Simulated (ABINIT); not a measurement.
TaSeS:

```
Ta Se S
1.0
     3.43333    0.00000    0.00000
    -1.71666    2.97335    0.00000
     0.00000    0.00000    6.39995
Ta Se S
1 1 1
Direct
  0.00000 0.00000 0.01060
  0.66667 0.33333 0.74391
  0.33333 0.66667 0.24549
```

The cell comes from a database or a generator and needn't be the stable form of this composition.

* Program: ABINIT 10.8.3 (patched build)
* Task: relaxation of cell and atoms
* Functional: PBEsol
* Potentials or basis: PseudoDojo NC SR PBEsol v0.4.1 standard
* Cutoff: 1170 eV
* k mesh: 5 × 5 × 2
* Occupations: fermi-dirac, width 0.05 eV
* Spin: no spin polarisation

At the start: pressure -4.0 GPa; volume 21.78 Å³/atom.

Where does the relaxation end?

Over 15 steps the energy falls by 11.0 meV/atom and the volume is 20.49 Å³/atom (-5.9 %); space group P3m1 (No. 156, to 0.05 Å).

The path:
```csv
step,energy change (eV),largest force (eV/Å),pressure (GPa),volume (Å³)
1,0.0000,0.6133,-3.99,65.33
2,-0.0202,0.3207,-2.32,64.54
3,-0.0293,0.0946,-0.03,63.51
4,-0.0295,0.0776,-0.11,63.51
5,-0.0302,0.0182,-0.29,63.37
6,-0.0304,0.0313,-0.19,63.22
7,-0.0305,0.0303,-0.05,63.08
8,-0.0306,0.0306,0.04,62.98
9,-0.0307,0.0444,0.15,62.83
10,-0.0310,0.0710,0.21,62.62
11,-0.0314,0.1235,0.24,62.27
12,-0.0321,0.1543,0.21,61.76
13,-0.0326,0.1184,0.09,61.44
14,-0.0328,0.0431,-0.03,61.41
15,-0.0329,0.0070,-0.04,61.47
```

Final structure:
```
CELL_PARAMETERS angstrom
3.39091 0.00000 0.00000
-1.69545 2.93661 0.00000
0.00000 0.00000 6.17339
ATOMIC_POSITIONS crystal
Ta 0.00000 0.00000 0.00970
Se 0.66667 0.33333 0.73756
S 0.33333 0.66667 0.25275
```

Caveat: the k mesh is coarse (spacing up to 0.49 Å⁻¹), so the values aren't converged; this functional lacks dispersion, which binds the layers, so the pressure and a relaxed spacing across them are unreliable.

Run time: the PBEsol cell relaxation behind this (3 atoms in its input) took 19 min (wall time) on one thread of Arm Neoverse V1. Launch command: `abinit run.abi > log 2>&1`. The host was shared, so the time is rough.
